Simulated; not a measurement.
# An input for HgF

The cell (4 atoms) is HgF in the coordinates of a database entry, unrelaxed (space group I4/mmm). Forces or pressure are large there, so the entry is far from the computed equilibrium and may be faulty or of a sample under other conditions. Source: COD entry 9008977, which need not be the ambient phase.

These are results of an electronic-structure code, DFT, PBE, PAW, plane waves, scalar-relativistic, not measurements.

```yaml
crystal:
  lattice:
    - [-1.83, 1.83, 5.45]
    - [1.83, -1.83, 5.45]
    - [1.83, 1.83, -5.45]
  atoms:
    - { symbol: Hg, position: [0.111, 0.111, 0.0] }
    - { symbol: Hg, position: [0.889, 0.889, 0.0] }
    - { symbol: F, position: [0.323, 0.323, 0.0] }
    - { symbol: F, position: [0.677, 0.677, 0.0] }
hamiltonian:
  xc: pbe
  pseudopotentials: { kind: paw }
basis:
  ecutwfc: 420
kpoints:
  mp_grid: { grid: [7, 7, 9] }
scf:
  occupations: { method: fermi_dirac, width: 0.02 }
  lower_state_search: "off"
  algorithm: density_mixing
  max_iter: 70
  mixing: { algorithm: broyden, ndim: 8, beta: 3.0 }
output:
  forces: true
  stress: true
```

Gaps of semilocal functionals run low against measured ones.

Launched as:
```sh
dft run input.yaml --threads 2 --pin off --max-ram 5120MiB --backend cpu --events-out ev --progress --plain --runs-dir out
```

Machine: 2 threads of Arm Neoverse V2 (shared host).

Problem. Does the program run this input?

Solution. No, it refuses it: invalid value for `scf.mixing.beta`: must be finite and in (0, 1]; got 3

Problem. What has to change?

Solution. The setting at fault is “Broyden, β 3.0, history 8”: with the default settings (MSR1 mixing, preconditioner Resta) the same cell converges in 7 iterations, with a gap of 1.50 eV on the k-mesh. Changes that cure it: β lowered to 0.75 (7 iterations).
